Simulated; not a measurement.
A plane-wave DFT run (scalar-relativistic PAW potentials unless the input names others): input and command.

```yaml
crystal:
  lattice:
    - [-1.108954, 1.108954, 1.12558831]
    - [1.108954, -1.108954, 1.12558831]
    - [1.108954, 1.108954, -1.12558831]
  atoms:
    - { symbol: Pt, position: [0.0, 0.0, 0.0] }
basis:
  ecutwfc: 520.0
kpoints:
  mp_grid: { grid: [22, 22, 22] }
hamiltonian:
  xc: lda
scf:
  occupations: { method: gaussian, width: 0.15 }
  max_iter: 100
output:
  forces: true
  eigenvalues: true
  stress: true
```

```bash
dft run input.yaml --threads 1 --pin off --max-ram 2560MiB --backend cpu --events-out ev --progress --plain --runs-dir out
```

Abridged log:
```
Basis set: ecut = 520 eV, 141 PW (Γ)
Bands: 13, of which v1, the nominal top of the filled ones, is band 9 counted from 1 (8 counted from 0)
Symmetry: 16 space group operations
k-points: 834 of 10648
SCF iter   1: F=—  HF=-18220.897917 eV  |F-HF|=—  |Δ(HF+E_count)|=         —  Δρ=1.71e1  dr2=7.77e3  ethr=1.77e-3  ⟨swp⟩=12.8  Hψ=146518  notcnv=0
SCF iter   2: F=—  HF=-12919.167488 eV  |F-HF|=—  |Δ(HF+E_count)|=    5.30e3  Δρ=8.09e0  dr2=1.65e3  ethr=1.77e-3  ⟨swp⟩=13.8  Hψ=97597  notcnv=0  defer=2453
SCF iter   3: F=—  HF=-12370.712730 eV  |F-HF|=—  |Δ(HF+E_count)|=    5.48e2  Δρ=3.35e0  dr2=3.33e2  ethr=1.77e-3  ⟨swp⟩=4.8  Hψ=160072  notcnv=0  defer=788
automatic band count: the SCF goes on with 17 bands, as 13 were too few: the levels above may hold too much charge
SCF iter   4: F=—  HF=-12231.761461 eV  |F-HF|=—  |Δ(HF+E_count)|=    1.39e2  Δρ=1.26e0  dr2=4.65e1  ethr=1.77e-3  ⟨swp⟩=4.8  Hψ=53538  notcnv=0  defer=2043
SCF iter   5: F=—  HF=-12207.710726 eV  |F-HF|=—  |Δ(HF+E_count)|=    2.41e1  Δρ=1.03e-1  dr2=3.14e-1  ethr=1.77e-3  ⟨swp⟩=5.0  Hψ=46931  notcnv=0  defer=2054
SCF iter   6: F=—  HF=-12207.556036 eV  |F-HF|=—  |Δ(HF+E_count)|=   1.55e-1  Δρ=8.84e-3  dr2=2.40e-3  ethr=1.75e-3  ⟨swp⟩=3.1  Hψ=28191  notcnv=0  defer=2007
SCF iter   7: F=—  HF=-12207.555294 eV  |F-HF|=—  |Δ(HF+E_count)|=   7.42e-4  Δρ=2.01e-3  dr2=1.20e-4  ethr=1.33e-5  ⟨swp⟩=2.4  Hψ=19339  notcnv=0  defer=2007
SCF iter   8: F=—  HF=-12207.555244 eV  |F-HF|=—  |Δ(HF+E_count)|=   5.03e-5  Δρ=6.04e-4  dr2=1.09e-5  ethr=6.65e-7  ⟨swp⟩=2.2  Hψ=18351  notcnv=0  defer=2007
SCF iter   9: F=—  HF=-12207.555237 eV  |F-HF|=—  |Δ(HF+E_count)|=   7.23e-6  Δρ=3.09e-5  dr2=2.86e-8  ethr=5.56e-10  ⟨swp⟩=10.8  Hψ=101912  notcnv=0
SCF iter  10: F=-12207.555237 eV  HF=-12207.555237 eV  |F-HF|=1.07e-10  |Δ(HF+E_count)|=   1.38e-8  Δρ=2.21e-6  dr2=1.26e-10  ethr=1.59e-10  ⟨swp⟩=2.4  Hψ=42543  notcnv=0
SCF 1 converged in 10 iterations: F = -12207.555237 eV  dr2 = 1.26e-10
SCF converged after 10 iterations
Free energy (F): -12207.555237 eV
Harris-Foulkes:  -12207.555237 eV  (|F-HF|=1.07e-10)
Internal energy: -12207.552236 eV  (E = F + TS)
E sigma→0 (E₀):  -12207.553736 eV
Entropy (-TS):   -0.003001 eV (-3.001 meV/atom)
Fermi energy:    74.527049 eV
--- Forces (eV/Å), atoms counted from 1 ---
  atom   1  Pt     0.00000000     0.00000000     0.00000000
--- Stress (GPa, compression-positive) ---
     3206.101346       0.000000       0.000000
        0.000000    3206.101346       0.000000
        0.000000       0.000000    3190.625722
  P = ⅓ Tr σ = 3200.9428 GPa (32009.428 kbar)
```

Question: The run was meant for a cell not far from equilibrium. Find the fault.

Answer: The fault is a lattice far too small (lattice vectors times 0.700). Setting it back cures it. The run converged all the same, with an energy at zero smearing 37.2 eV/atom above the reference's, pressure 3200.94 GPa, largest force 0.000 eV/Å, no gap on the mesh, so convergence alone doesn't show that an input is right. A reference run of the cell with lattice vectors -1.5842 1.5842 1.6080; 1.5842 -1.5842 1.6080; 1.5842 1.5842 -1.6080 Å and the atoms in their places converged with pressure -18.82 GPa, largest force 0.000 eV/Å, no gap on the mesh.

Time: 12 s on 1 thread of Arm Neoverse V2, with other jobs on the host, peak memory 0.37 GiB.